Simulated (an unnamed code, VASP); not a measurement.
Two plane-wave programs on CsI

The input INCAR:

```
SYSTEM = CsI
ALGO = Normal
EDIFF = 1E-6
ENCUT = 520
GGA = PS
ISIF = 2
ISMEAR = 0
LASPH = .TRUE.
LCHARG = .FALSE.
LREAL = .FALSE.
LWAVE = .FALSE.
NBANDS = 15
NELM = 100
PREC = Accurate
SIGMA = 0.05
```

File KPOINTS:

```
k-points
0
G
  6 6 6
  0 0 0
```

File POSCAR:

```
CsI
1.0
    4.5667000000      0.0000000000      0.0342502500
    0.0000000000      4.5667000000      0.0000000000
    0.0342502500      0.0000000000      4.5667000000
Cs I
1 1
Direct
    0.0000000000      0.0000000000      0.0000000000
    0.5000000000      0.5000000000      0.5000000000
```

Input for the unnamed code:

```yaml
crystal:
  lattice:
    - [4.5667, 0.0, 0.03425025]
    - [0.0, 4.5667, 0.0]
    - [0.03425025, 0.0, 4.5667]
  atoms:
    - { symbol: Cs, position: [0.0, 0.0, 0.0] }
    - { symbol: I, position: [0.5, 0.5, 0.5] }
basis:
  ecutwfc: 420
kpoints:
  mp_grid: { grid: [6, 6, 6] }
hamiltonian:
  xc: pbesol
scf:
  occupations: { method: gaussian, width: 0.05 }
output:
  forces: true
  stress: true
  eigenvalues: true
```

Change from the starting cell: strain +0.0150 x Voigt [0, 0, 0, 0, 1, 0], atoms carried along.

Alike in both runs: task single point; functional PBEsol; k mesh 6 × 6 × 6; occupations gaussian, width 0.05 eV; no spin polarisation.

|  | VASP | unnamed code |
| --- | --- | --- |
| version | VASP 6.6.1 | unnamed code |
| potentials or method | VASP PAW PBE potentials, release 64 (Cs_sv, I) | scalar-relativistic, plane waves, PAW |
| plane-wave cutoff (eV) | 520 | 420 |
| valence electrons in the cell | 16 | 26 |

|  | VASP | unnamed code | unnamed code less VASP |
| --- | --- | --- | --- |
| gap on the k mesh at the Fermi level (eV) | 3.70 | 3.72 | +0.013 |
| least direct gap on the mesh (eV) | 3.79 | 3.80 | +0.009 |
| pressure (GPa) | -0.4 | -0.4 | -0.04 |
| largest component of the traceless stress (GPa) | 0.08 | 0.08 | -0.002 |

The two sets of potentials don't hold the same shells in valence.

Caveats: the PAW data sets were made with another functional, which shifts forces and pressure a little (VASP); spin-orbit coupling is left out, which moves the levels of the heavy elements. A k mesh can miss the band edges.
